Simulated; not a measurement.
Runs of the program on Ga. Symmetry: Cmcm, No. 63, orthorhombic system. Conventional cell: a = 7.634 Å, b = 4.653 Å, c = 4.488 Å, α = 90.00°, β = 90.00°, γ = 90.00°. Ga (site symmetry m) is surrounded by 7 Ga at 2.48 to 2.76 Å. This isn't the form of Ga at room conditions, which is orthorhombic.

```csv
task,level,cutoff (eV),basis error allowed,pressure (GPa),largest force (eV/Å)
band structure,r2SCAN,288,0.002 eV/atom,0.2,0.02
band structure,LDA,289,0.002 eV/atom,(a),0.04
band structure,PBEsol,289,0.002 eV/atom,-0.1,0.03
single point,PBEsol,313,0.001 eV/atom,-0.1,0.03
```

Alike in all rows: potentials or basis all-electron LAPW, scalar-relativistic; no spin polarisation; cell as given; k mesh 7 × 7 × 6; smearing fermi-dirac 0.05 eV.

**Question.** Estimate the missing entries.

**Answer.** (a) -2.2.

Not every run made on this cell is shown here.

Cost: 4 timed runs behind this (inputs of 4 atoms) took 31 to 61 s of wall time each, on 2 threads of Arm Neoverse V1 or Arm Neoverse V2. The hosts were shared with other jobs. The program was a development build.
